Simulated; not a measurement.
**ThTi2O6, settings compared**

The command:

```bash
dft run input.yaml --threads 1 --pin off --max-ram 2560MiB --backend cpu --events-out ev --progress --plain --runs-dir out
```

The input file (plane waves):

```yaml
crystal:
  lattice:
    - [0.0, 3.837734, 0.0]
    - [4.92617, -1.918867, 0.0]
    - [-1.523418, 1.918867, -6.184456]
  atoms:
    - { symbol: Th, position: [0.0, 0.0, 0.0] }
    - { symbol: Ti, position: [0.8236, 0.2524, 0.6052] }
    - { symbol: Ti, position: [0.1764, 0.7476, 0.3948] }
    - { symbol: O, position: [0.98, 0.645, 0.685] }
    - { symbol: O, position: [0.02, 0.355, 0.315] }
    - { symbol: O, position: [0.66, 0.205, 0.885] }
    - { symbol: O, position: [0.34, 0.795, 0.115] }
    - { symbol: O, position: [0.283, 0.156, 0.59] }
    - { symbol: O, position: [0.717, 0.844, 0.41] }
  symmetry: { tolerance: 0.0003 }
kpoints:
  mp_grid: { grid: [5, 5, 5], shift: [0, 0, 0] }
magnetization:
  spin_polarized: false
scf:
  occupations: { method: fermi_dirac, width: 0.075 }
hamiltonian:
  pseudopotentials: { kind: paw }
  xc: pbe
basis:
  ecutwfc: 420
output:
  forces: true
  stress: true
  eigenvalues: true
```

Origin of the cell: a database entry, scaled a little.

Output of this run (shortened):

```
Pseudopotentials: kind: paw
Pseudopotential: Th, paw, valence charge 12, recommended cutoff 420 eV (normal), Th.paw
Pseudopotential: Ti, paw, valence charge 12, recommended cutoff 420 eV (normal), Ti.paw
Pseudopotential: O, paw, valence charge 6, recommended cutoff 420 eV (normal), O.paw
Functional definition: PBE
  exchange = pbe_x(kappa = kappa, mu = beta*pi^2/3)
  correlation = pbe_c(beta = beta)
Crystal: 9 atoms, lattice volume = 116.919 Å³
Basis set: ecut = 420 eV, 2299 PW (Γ), exchange–correlation on 54×72×90 points (8 copies of the dense FFT grid, shifted against one another)
Bands: 45, of which v1, the nominal top of the filled ones, is band 36 counted from 1 (35 counted from 0)
Symmetry: 4 space group operations
Space group: C2/m (ITA 12), of the structure as read, at distance tolerance 1.5e-3 Å
[… 7 lines left out …]
Initial density: superposition of atomic densities (neutral atoms: chi_scale 0, normalization atom), corrected by the library's trained network
Functional: x = pbe(κ = 0.804, μ = 0.219515), c = pbe(β = 0.066725)
SCF iter   1: F=—  HF=-21652.704835 eV  Δρ=2.71e-3  dr2=3.07e-3
SCF iter   2: F=—  HF=-21652.707747 eV  Δρ=1.45e-3  dr2=6.56e-4
SCF iter   3: F=—  HF=-21652.709138 eV  Δρ=5.82e-4  dr2=2.85e-4
SCF iter   4: F=—  HF=-21652.709209 eV  Δρ=1.45e-4  dr2=2.03e-5
SCF iter   5: F=—  HF=-21652.709049 eV  Δρ=6.56e-5  dr2=5.93e-6
SCF iter   6: F=—  HF=-21652.709052 eV  Δρ=4.34e-5  dr2=2.90e-6
SCF iter   7: F=—  HF=-21652.709053 eV  Δρ=1.36e-5  dr2=2.86e-7
SCF iter   8: F=-21652.709053 eV  HF=-21652.709053 eV  Δρ=4.12e-6  dr2=2.16e-8
SCF 1 converged in 8 iterations: F = -21652.709053 eV  dr2 = 2.16e-8
SCF converged after 8 iterations
Free energy (F): -21652.709053 eV
Harris-Foulkes:  -21652.709053 eV  (|F-HF|=1.40e-8)
Internal energy: -21652.709053 eV  (E = F + TS)
E sigma→0 (E₀):  -21652.709053 eV
Fermi energy:    9.915270 eV
--- Per-component energies (eV) ---
  E_band       = -442.014957
  E_kinetic    = 1827.627017
  E_local      = -5034.540024  (includes V_loc(G=0)·N_el)
  E_nonlocal   = 450.988372
  E_hartree    = 1950.288779
  E_xc         = -1031.370820
  E_vxc        = -992.404490  (∫ρ·V_xc dr)
  E_paw        = -15086.986825  (= ΣΔE_a)
  E_vpaw       = -594.275138  (= ΣTr[D̂ρ^β])
  E_aug_tail   = 0.015001  (compensation charges beyond the density's cutoff)
  E_ewald      = -4728.730553
  E_smearing   = -0.000000  (= −TS)
  Σ components = -21652.709053   (vs F -21652.709053, Δ=0.00e0)
--- Forces (eV/Å), atoms counted from 1 ---
  atom   1  Th     0.000000     0.000000     0.000000
  atom   2  Ti     0.173147     0.000000     0.367711
  atom   3  Ti    -0.173147     0.000000    -0.367711
  atom   4  O     -0.049294     0.000000    -0.582494
  atom   5  O      0.049294     0.000000     0.582494
  atom   6  O     -0.514806     0.000000    -0.819875
  atom   7  O      0.514806     0.000000     0.819875
  atom   8  O     -0.027054     0.000000    -0.133290
  atom   9  O      0.027054     0.000000     0.133290
  max |Σ_I F_I| component: 1.11e-16 eV/Å
--- Stress (GPa, compression-positive) ---
        1.366719       0.000000       1.162011
        0.000000       0.906209       0.000000
        1.162010       0.000000       3.835862
  P = ⅓ Tr σ = 2.0363 GPa (20.363 kbar)
```

The same input was run again with these changes:

1. `scf.eigensolver.kind` default → davidson; `kpoints.mp_grid.grid` [5, 5, 5] → [4, 4, 4]
2. `accuracy` default → medium; `kpoints.mp_grid.grid` [5, 5, 5] → [3, 3, 3]
3. `hamiltonian.hubbard` default → { sites: [{ species: Ti, l: d, u_eff: 4.0 }], double_counting: amf }
4. `scf.occupations` { method: fermi_dirac, width: 0.075 } → { method: fixed }; `scf.max_iter` default → 60

```tsv
run	end	SCF iterations	P (GPa)	max force component (eV/Å)	gap on mesh (eV)	moment (μB)	ΔE(σ→0) (meV/atom)
base	converged	8	2.04	0.820	3.24	–	0
1	converged	9	2.04	0.822	3.18	–	0.08
2	converged	8	1.98	0.827	3.21	–	-1.92
3	converged	11	2.07	0.820	3.46	–	–
4	converged	8	2.04	0.820	3.24	–	0.00
```

Energies are compared only where functional, datasets, charge and starting cell are the same.

Caveats of the base run: no spin-orbit coupling, though heavy elements are present.

The base run ran for 11 s of wall time on 1 CPU thread(s) of a shared host, from the program's own first density.
